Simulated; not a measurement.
Write the native input for the program that does the following.

```yaml
Task: relaxation of cell and atoms
Functional: PBE
Potentials_or_basis: SPMS NC
Cutoff: "1034 eV (not typed: the program's choice for these potentials)"
k_mesh: 7 × 7 × 7
Occupations: fermi-dirac, width 0.05 eV
Spin: no spin polarisation
```

Al2O3:

```
CELL_PARAMETERS angstrom
2.39880 1.38495 4.46271
-2.39880 1.38495 4.46271
0.00000 -2.76990 4.46271
ATOMIC_POSITIONS crystal
Al 0.69320 0.69320 0.69320
Al 0.30680 0.30680 0.30680
Al 0.50000 0.50000 0.50000
Al 0.00000 0.00000 0.00000
O 0.10797 0.39604 0.72036
O 0.27964 0.89203 0.60396
O 0.60396 0.27964 0.89203
O 0.39604 0.72036 0.10797
O 0.72036 0.10797 0.39604
O 0.89203 0.60396 0.27964
```

Measurements of this composition are mostly on another form, of space group No. 167.

One way to write it, as run:

input.yaml

```yaml
crystal:
  lattice:
    - [2.3988000139, 1.3849478338, 4.4627087]
    - [-2.3988000139, 1.3849478338, 4.4627087]
    - [0.0, -2.7698956675, 4.4627087]
  atoms:
    - { symbol: Al, position: [0.69319815, 0.69319815, 0.69319815] }
    - { symbol: Al, position: [0.30680185, 0.30680185, 0.30680185] }
    - { symbol: Al, position: [0.5, 0.5, 0.5] }
    - { symbol: Al, position: [0.0, 0.0, 0.0] }
    - { symbol: O, position: [0.10797252, 0.39603771, 0.72036147] }
    - { symbol: O, position: [0.27963853, 0.89202748, 0.60396229] }
    - { symbol: O, position: [0.60396229, 0.27963853, 0.89202748] }
    - { symbol: O, position: [0.39603771, 0.72036147, 0.10797252] }
    - { symbol: O, position: [0.72036147, 0.10797252, 0.39603771] }
    - { symbol: O, position: [0.89202748, 0.60396229, 0.27963853] }
hamiltonian:
  xc: pbe
  pseudopotentials: { kind: nc, source: spms }
kpoints:
  mp_grid: { grid: [7, 7, 7] }
scf:
  occupations: { method: fermi_dirac, width: 0.05 }
output:
  forces: true
  stress: true
  eigenvalues: true
relax:
  f_tol: 0.01
  max_steps: 40
  cell: { stress_tol: 0.05 }
```

Potentials or basis: SPMS NC.

Launch:

```bash
$ dft run input.yaml --threads 4 --pin off --max-ram 11264MiB --backend cpu --events-out ev --progress --plain --runs-dir out
```

Results of the run:

| Quantity | Value |
| --- | --- |
| Relaxed volume | 9.20 Å³/atom |
| Relaxed cell | a = 5.317 Å, b = 5.317 Å, c = 5.317 Å, α = 54.23°, β = 54.23°, γ = 54.23° |
| Space group after relaxing (to 0.05 Å) | R-3 (No. 148) |
| Energy gained by relaxing | 6.8 meV/atom |
| Ionic steps | 8 |
| Pressure after relaxing | 0.0 GPa |
| Band gap on the k mesh | 5.73 eV, indirect (least direct gap 5.74 eV) |

Caveat: odd divisions of the mesh miss points on the zone boundary, where band edges often lie, so the gap on the mesh can be too wide; the plane-wave basis is chosen anew once the cell has moved, so the energies of steps on either side of that aren't comparable; the pressure holds a Pulay correction of +0.5 GPa for the finite cutoff.

It took 75 s on 4 threads of Arm Neoverse V2, on a shared host, peak memory 0.95 GiB.
